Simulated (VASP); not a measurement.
# Sr3SnO (Pm-3m) in VASP: notebook

Aim: see how the results for Sr3SnO move with the level of theory and the settings. Levels: PBE, LDA, PBEsol. Tasks: relaxation of cell and atoms.

All numbers are computed with VASP 6.6.1; they aren't measurements. Logs are shortened: lines on timing, memory, paths and dates and some standing lists are left out, and cuts for length are marked.

**1. The crystal as given**

Symmetry: Pm-3m, No. 221, cubic system. The conventional cell has a = 5.120 Å, b = 5.120 Å, c = 5.120 Å, α = 90.00°, β = 90.00°, γ = 90.00°. Sn (site symmetry m-3m) is surrounded by 12 Sr at 3.62 Å. Sr (site symmetry 4/mmm) is surrounded by 2 O at 2.56 Å. O (site symmetry m-3m) is surrounded by 6 Sr at 2.56 Å.

**2. Relaxation of cell and atoms, PBE**

INCAR reads:

```
SYSTEM = Sr3SnO
PREC = Accurate
ENCUT = 600
EDIFF = 1E-6
ISMEAR = -1
SIGMA = 0.05
LREAL = .FALSE.
LASPH = .TRUE.
NELM = 100
ALGO = Normal
ISIF = 3
LWAVE = .FALSE.
LCHARG = .FALSE.
GGA = PE
IBRION = 2
NSW = 40
EDIFFG = -0.01
```

KPOINTS reads:

```
regular mesh
0
G
  5 5 5
  0 0 0
```

POSCAR reads:

```
Sr3SnO
1.0
    5.1200000000      0.0000000000      0.0000000000
    0.0000000000      5.1200000000      0.0000000000
    0.0000000000      0.0000000000      5.1200000000
Sn Sr O
1 3 1
Direct
    0.0000000000      0.0000000000      0.0000000000
    0.5000000000      0.5000000000      0.0000000000
    0.5000000000      0.0000000000      0.5000000000
    0.0000000000      0.5000000000      0.5000000000
    0.5000000000      0.5000000000      0.5000000000
```

Potentials or basis: VASP PAW PBE potentials, release 64 (Sn_d, Sr_sv, O).

Launch:

```console
cat potpaw_PBE.64/Sn_d/POTCAR potpaw_PBE.64/Sr_sv/POTCAR potpaw_PBE.64/O/POTCAR > POTCAR
mpirun -np 1 vasp_std > vasp.out
```

OUTCAR:

```text
SYSTEM = Sr3SnO
   PREC = Accurate
   ENCUT = 600
   EDIFF = 1E-6
   ISMEAR = -1
   LREAL = .FALSE.
   LASPH = .TRUE.
   NELM = 100
   ISIF = 3
   GGA = PE
   IBRION = 2
   NSW = 40
   EDIFFG = -0.01

 ion  position               nearest neighbor table
   1  0.000  0.000  0.000-   2 3.62   3 3.62   4 3.62   3 3.62   4 3.62   2 3.62   4 3.62   4 3.62
                             2 3.62   3 3.62   3 3.62   2 3.62
   2  0.500  0.500  0.000-   5 2.56   5 2.56   4 3.62   1 3.62   3 3.62   4 3.62   3 3.62   1 3.62
                             3 3.62   3 3.62   1 3.62   4 3.62   4 3.62   1 3.62
   3  0.500  0.000  0.500-   5 2.56   5 2.56   4 3.62   1 3.62   1 3.62   2 3.62   2 3.62   4 3.62
                             2 3.62   2 3.62   1 3.62   4 3.62   1 3.62   4 3.62
   4  0.000  0.500  0.500-   5 2.56   5 2.56   3 3.62   1 3.62   1 3.62   2 3.62   1 3.62   3 3.62
                             1 3.62   2 3.62   3 3.62   2 3.62   2 3.62   3 3.62
   5  0.500  0.500  0.500-   2 2.56   3 2.56   4 2.56   2 2.56   3 2.56   4 2.56

  LATTYP: Found a simple cubic cell.
 ALAT       =     5.1200000000

  Lattice vectors:

 A1 = (   5.1200000000,   0.0000000000,   0.0000000000)
 A2 = (   0.0000000000,   5.1200000000,   0.0000000000)
 A3 = (   0.0000000000,   0.0000000000,   5.1200000000)

Analysis of symmetry for initial positions (statically):
=====================================================================
 Subroutine PRICEL returns:
 Original cell was already a primitive cell.

 Routine SETGRP: Setting up the symmetry group for a
 simple cubic supercell.

 Subroutine GETGRP returns: Found 48 space group operations
 (whereof 48 operations were pure point group operations)
 out of a pool of 48 trial point group operations.

The static configuration has the point symmetry O_h .

Analysis of symmetry for dynamics (positions and initial velocities):
=====================================================================
 Subroutine PRICEL returns:
 Original cell was already a primitive cell.

 Routine SETGRP: Setting up the symmetry group for a
 simple cubic supercell.

 Subroutine GETGRP returns: Found 48 space group operations
 (whereof 48 operations were pure point group operations)
 out of a pool of 48 trial point group operations.

The dynamic configuration has the point symmetry O_h .

 Subroutine INISYM returns: Found 48 space group operations
 (whereof 48 operations are pure point group operations),
 and found     1 'primitive' translations

----------------------------------------------------------------------------------------

                                     Primitive cell

  volume of cell :     134.2177

  direct lattice vectors                    reciprocal lattice vectors
     5.120000000  0.000000000  0.000000000     0.195312500  0.000000000  0.000000000
     0.000000000  5.120000000  0.000000000     0.000000000  0.195312500  0.000000000
     0.000000000  0.000000000  5.120000000     0.000000000  0.000000000  0.195312500

  length of vectors
     5.120000000  5.120000000  5.120000000     0.195312500  0.195312500  0.195312500

  position of ions in fractional coordinates (direct lattice)
     0.000000000  0.000000000  0.000000000
     0.500000000  0.500000000  0.000000000
     0.500000000  0.000000000  0.500000000
     0.000000000  0.500000000  0.500000000
     0.500000000  0.500000000  0.500000000

  ion indices of the primitive-cell ions
   primitive index   ion index
                 1           1
                 2           2
                 3           3
                 4           4
                 5           5

----------------------------------------------------------------------------------------

 KPOINTS: regular mesh

Automatic generation of k-mesh.
 Grid dimensions read from file:
 generate k-points for:    5    5    5

 Generating k-lattice:

  Cartesian coordinates                     Fractional coordinates (reciprocal lattice)
     0.039062500  0.000000000  0.000000000     0.200000000  0.000000000  0.000000000
     0.000000000  0.039062500  0.000000000     0.000000000  0.200000000  0.000000000
     0.000000000  0.000000000  0.039062500     0.000000000  0.000000000  0.200000000

  Length of vectors
     0.039062500  0.039062500  0.039062500

  Shift w.r.t. Gamma in fractional coordinates (k-lattice)
     0.000000000  0.000000000  0.000000000

 Subroutine IBZKPT returns following result:
 ===========================================

 Found     10 irreducible k-points:

 Following reciprocal coordinates:
            Coordinates               Weight
  0.000000  0.000000  0.000000      1.000000
  0.200000  0.000000  0.000000      6.000000
  0.400000  0.000000  0.000000      6.000000
  0.200000  0.200000  0.000000     12.000000
  0.400000  0.200000  0.000000     24.000000
  0.400000  0.400000  0.000000     12.000000
  0.200000  0.200000  0.200000      8.000000
  0.400000  0.200000  0.200000     24.000000
  0.400000  0.400000  0.200000     24.000000
  0.400000  0.400000  0.400000      8.000000
   k-points           NKPTS =     10   k-points in BZ     NKDIM =     10   number of bands    NBANDS=     30
   number of dos      NEDOS =    301   number of ions     NIONS =      5
   total plane-waves  NPLWV =  74088
   dimension x,y,z NGX =    42 NGY =   42 NGZ =   42
   dimension x,y,z NGXF=    84 NGYF=   84 NGZF=   84
   ions per type =               1   3   1
   NGX,Y,Z   is equivalent  to a cutoff of  13.64, 13.64, 13.64 a.u.
   NGXF,Y,Z  is equivalent  to a cutoff of  27.27, 27.27, 27.27 a.u.
 SYSTEM =  Sr3SnO
   PREC   = accura    normal or accurate (medium, high low for compatibility)
   ISTART =      0    job   : 0-new  1-cont  2-samecut
   ICHARG =      2    charge: 1-file 2-atom 10-const
   ISPIN  =      1    spin polarized calculation?
   LNONCOLLINEAR =      F non collinear calculations
   LSORBIT =      F    spin-orbit coupling
   LASPH  =      T    aspherical Exc in radial PAW
   ENCUT  =  600.0 eV  44.10 Ry    6.64 a.u.  10.23 10.23 10.23*2*pi/ulx,y,z
   NELM   =    100;   NELMIN=  2; NELMDL= -5     # of ELM steps
   EDIFF  = 0.1E-05   stopping-criterion for ELM
   LREAL  =      F    real-space projection
   EDIFFG = -.1E-01   stopping-criterion for IOM
   NSW    =     40    number of steps for IOM
   IBRION =      2    ionic relax: 0-MD 1-quasi-New 2-CG
   NFREE  =      1    steps in history (QN), initial steepest desc. (CG)
   ISIF   =      3    stress and relaxation
   ISYM   =      2    0-nonsym 1-usesym 2-fastsym
   POTIM  = 0.5000    time-step for ionic-motion
   TEBEG  =    0.0;   TEEND  =   0.0 temperature during run
   PSTRESS=    0.0 pullay stress
   NELECT =      50.0000    total number of electrons
   NUPDOWN=      -1.0000    fix difference up-down
   EMIN   =  10.00;   EMAX   =-10.00  energy-range for DOS
   EFERMI =   0.00;   METHOD = LEGACY
   ISMEAR =    -1;   SIGMA  =   0.05  broadening in eV -4-tet -1-fermi 0-gaus
   EFERMI_NEDOS =   21; number of points for ismear=-14 and -15
   IALGO  =     38    algorithm
   IMIX   =      4    mixing-type and parameters
     AMIX     =   0.40;   BMIX     =  1.00
     AMIX_MAG =   1.60;   BMIX_MAG =  1.00
  volume/ion in A,a.u.               =      26.84       181.15
  Fermi-wavevector in a.u.,A,eV,Ry     =   1.177954  2.226010 18.879102  1.387575
  Thomas-Fermi vector in A             =   2.314291
   LORBIT       =      0    0 simple, 1 ext, 2 COOP (PROOUT), +10 PAW based schemes
   GGA     = PE    functional components
   LHFCALC =     F    Hartree Fock is set to
   AEXX    =    0.0000 exact exchange contribution
   IVDW    =     0    specifies the selected vdW correction
   LEPSILON=     F    determine dielectric tensor
   LRPA    =     F    only Hartree local field effects (RPA)
 conjugate gradient relaxation of ions
 non-spin polarized calculation
  energy-cutoff  :      600.00
  volume of cell :      134.22
 maximum number of plane-waves:      4505
 NGX is ok and might be reduce to    42
   NGX = 21   NGY = 21   NGZ = 21

--------------------------------------- Ionic step        1  -------------------------------------------

 number of electron      49.9999987 magnetization

 Free energy of the ion-electron system (eV)
  ---------------------------------------------------
  ext. energy  EPLUGINS =         0.00000000
  ---------------------------------------------------
  free energy    TOTEN  =       -21.22740066 eV

  energy without entropy =      -21.22479998  energy(sigma->0) =      -21.22610032

------------------------ aborting loop because EDIFF is reached ----------------------------------------

  FORCE on cell =-STRESS in cart. coord.  units (eV):
  Direction    XX          YY          ZZ          XY          YZ          ZX
  --------------------------------------------------------------------------------------
  -------------------------------------------------------------------------------------
  Total        1.3676803      1.3676803      1.3676803      0.0000000      0.0000000      0.0000000
  in kB       16.3262067     16.3262067     16.3262067      0.0000000      0.0000000      0.0000000
  external PRESSURE =      16.3262067 kB  Pullay stress =       0.0000000 kB

 VOLUME and BASIS-vectors are now :
 -----------------------------------------------------------------------------
  energy-cutoff  :      600.00
  volume of cell :      134.22
      direct lattice vectors                 reciprocal lattice vectors
     5.120000000  0.000000000  0.000000000     0.195312500  0.000000000  0.000000000
     0.000000000  5.120000000  0.000000000     0.000000000  0.195312500  0.000000000
     0.000000000  0.000000000  5.120000000     0.000000000  0.000000000  0.195312500

 POSITION                                       TOTAL-FORCE (eV/Angst)
 -----------------------------------------------------------------------------------
      0.00000      0.00000      0.00000         0.000000      0.000000      0.000000
      2.56000      2.56000      0.00000         0.000000      0.000000      0.000000
      2.56000      0.00000      2.56000         0.000000      0.000000      0.000000
      0.00000      2.56000      2.56000         0.000000      0.000000      0.000000
      2.56000      2.56000      2.56000         0.000000      0.000000      0.000000
 -----------------------------------------------------------------------------------
    total drift:                                0.000000     -0.000000     -0.000000

  FREE ENERGIE OF THE ION-ELECTRON SYSTEM (eV)
  ---------------------------------------------------
  free  energy   TOTEN  =       -21.2274006616 eV
[... 26 lines left out ...]
 POSITION                                       TOTAL-FORCE (eV/Angst)
 -----------------------------------------------------------------------------------
      0.00000      0.00000      0.00000         0.000000      0.000000      0.000000
      2.59378      2.59378      0.00000         0.000000      0.000000      0.000000
      2.59378      0.00000      2.59378        -0.000000      0.000000      0.000000
     -0.00000      2.59378      2.59378        -0.000000      0.000000      0.000000
      2.59378      2.59378      2.59378        -0.000000      0.000000      0.000000
 -----------------------------------------------------------------------------------
    total drift:                                0.000000     -0.000000     -0.000000

  FREE ENERGIE OF THE ION-ELECTRON SYSTEM (eV)
  ---------------------------------------------------
  free  energy   TOTEN  =       -21.2501053737 eV

  energy  without entropy=      -21.2475830557  energy(sigma->0) =      -21.24884421

--------------------------------------- Ionic step        3  -------------------------------------------

 number of electron      49.9999987 magnetization

 Free energy of the ion-electron system (eV)
  ---------------------------------------------------
  ext. energy  EPLUGINS =         0.00000000
  ---------------------------------------------------
  free energy    TOTEN  =       -21.25056832 eV

  energy without entropy =      -21.24804228  energy(sigma->0) =      -21.24930530

 E-fermi :   4.2562     XC(G=0):  -9.2046

 val. band max:        4.0963369319   @ k =   0.0000   0.0000   0.0000
 cond. band min:       4.3038757968   @ k =   0.0000   0.0000   0.0000
 fundamental gap:      0.2075388649
 Fermi energy:         4.2562115677

 k-point     1 :       0.0000    0.0000    0.0000
  band No.  band energies     occupation
      1     -31.7701      2.00000
      2     -31.6604      2.00000
      3     -31.6604      2.00000
      4     -16.2431      2.00000
      5     -16.2431      2.00000
      6     -16.2431      2.00000
[... 22 lines left out ...]
     29       4.8671      0.00001
     30       4.8671      0.00001
[... 308 lines left out ...]
 VOLUME and BASIS-vectors are now :
 -----------------------------------------------------------------------------
  energy-cutoff  :      600.00
  volume of cell :      138.91
      direct lattice vectors                 reciprocal lattice vectors
     5.178946327  0.000000000  0.000000000     0.193089470  0.000000000  0.000000000
     0.000000000  5.178946327  0.000000000    -0.000000000  0.193089470 -0.000000000
    -0.000000000  0.000000000  5.178946327    -0.000000000  0.000000000  0.193089470

 POSITION                                       TOTAL-FORCE (eV/Angst)
 -----------------------------------------------------------------------------------
      0.00000      0.00000      0.00000         0.000000      0.000000      0.000000
      2.58947      2.58947      0.00000         0.000000      0.000000      0.000000
      2.58947      0.00000      2.58947        -0.000000      0.000000      0.000000
     -0.00000      2.58947      2.58947        -0.000000      0.000000      0.000000
      2.58947      2.58947      2.58947        -0.000000      0.000000      0.000000
 -----------------------------------------------------------------------------------
    total drift:                                0.000000     -0.000000     -0.000000

  FREE ENERGIE OF THE ION-ELECTRON SYSTEM (eV)
  ---------------------------------------------------
  free  energy   TOTEN  =       -21.2505683247 eV

  energy  without entropy=      -21.2480422817  energy(sigma->0) =      -21.24930530

 reached required accuracy - stopping structural energy minimisation
```

Run time: 2 min. Hardware: 1 thread of Intel Xeon Platinum 8259CL at 2.50GHz (Skylake/Cascade Lake), shared host; peak memory 0.29 GiB.

What came out:

| Property | Result |
| --- | --- |
| Free energy | -21.2506 eV |
| Relaxed volume | 27.78 Å³/atom |
| Relaxed cell | a = 5.179 Å, b = 5.179 Å, c = 5.179 Å, α = 90.00°, β = 90.00°, γ = 90.00° |
| Space group after relaxing (to 0.05 Å) | Pm-3m (No. 221) |
| Energy gained by relaxing | 4.6 meV/atom |
| Ionic steps | 3 |
| Pressure after relaxing | 0.0 GPa |
| Band gap on the k mesh | none (metal or under the smearing width) |

The path:
```csv
step,energy change (eV),largest force (eV/Å),pressure (GPa),volume (Å³)
1,0.0000,0.0000,1.63,134.22
2,-0.0227,0.0000,-0.21,139.60
3,-0.0232,0.0000,0.00,138.91
```

Final structure:
```cif
data_structure
_symmetry_space_group_name_H-M 'P 1'
_symmetry_Int_Tables_number 1
_cell_length_a 5.1789
_cell_length_b 5.1789
_cell_length_c 5.1789
_cell_angle_alpha 90.000
_cell_angle_beta 90.000
_cell_angle_gamma 90.000
_cell_volume 138.91
loop_
_atom_site_label
_atom_site_type_symbol
_atom_site_fract_x
_atom_site_fract_y
_atom_site_fract_z
_atom_site_occupancy
Sn1 Sn 0.00000 0.00000 0.00000 1
Sr1 Sr 0.50000 0.50000 0.00000 1
Sr2 Sr 0.50000 0.00000 0.50000 1
Sr3 Sr 0.00000 0.50000 0.50000 1
O1 O 0.50000 0.50000 0.50000 1
```

Levels at points of the mesh, in eV from the Fermi level:
```
           k point  band 23  band 24  band 25  band 26  band 27  band 28
(0.00, 0.00, 0.00)    -0.16    -0.16     0.05     0.05     0.05     0.61
```

PBE usually gives volumes a little too large and moduli too small. Zero-point motion and thermal expansion aren't in these numbers.

**3. Relaxation of cell and atoms, PBE**

INCAR, as its differences from that of step 2:

```diff
@@ -2,3 +2,3 @@
 PREC = Accurate
-ENCUT = 600
+ENCUT = 680
 EDIFF = 1E-6
@@ -15,3 +15,3 @@
 IBRION = 2
-NSW = 40
+NSW = 60
 EDIFFG = -0.01
```

KPOINTS reads:

```
Automatic mesh
0
G
  5 5 5
  0 0 0
```

POSCAR is that of step 2.

Potentials or basis: VASP PAW PBE potentials, release 64 (Sn_d_GW, Sr_sv_GW, O_GW).

Launch:

```console
cat potpaw_PBE.64/Sn_d_GW/POTCAR potpaw_PBE.64/Sr_sv_GW/POTCAR potpaw_PBE.64/O_GW/POTCAR > POTCAR
mpirun -np 1 vasp_std > vasp.out
```

Run time: 4.7 min. Hardware: 1 thread of Intel Xeon Platinum 8259CL at 2.50GHz (Skylake/Cascade Lake), shared host; peak memory 0.4 GiB.

The run converged. Its results:

```yaml
Free_energy: -35.4581 eV
Relaxed_volume: 27.67 Å³/atom
Relaxed_cell: a = 5.172 Å, b = 5.172 Å, c = 5.172 Å, α = 90.00°, β = 90.00°, γ = 90.00°
Space_group_after_relaxing_to_0.05_Å: Pm-3m (No. 221)
Energy_gained_by_relaxing: 3.7 meV/atom
Ionic_steps: 3
Pressure_after_relaxing: 0.0 GPa
Band_gap_on_the_k_mesh: none (metal or under the smearing width)
```

Step by step:
```csv
step,energy change (eV),largest force (eV/Å),pressure (GPa),volume (Å³)
1,0.0000,0.0000,1.41,134.22
2,-0.0181,0.0000,-0.17,138.86
3,-0.0183,0.0000,0.01,138.36
```

Final structure:
```
CELL_PARAMETERS angstrom
5.17214 0.00000 0.00000
0.00000 5.17214 0.00000
0.00000 0.00000 5.17214
ATOMIC_POSITIONS crystal
Sn 0.00000 0.00000 0.00000
Sr 0.50000 0.50000 0.00000
Sr 0.50000 0.00000 0.50000
Sr 0.00000 0.50000 0.50000
O 0.50000 0.50000 0.50000
```

Levels at points of the mesh, in eV from the Fermi level:
| k point | band 23 | band 24 | band 25 | band 26 | band 27 | band 28 |
| --- | --- | --- | --- | --- | --- | --- |
| (0.00, 0.00, 0.00) | -0.15 | -0.15 | 0.04 | 0.04 | 0.04 | 0.62 |

[end of part 1 of 2]
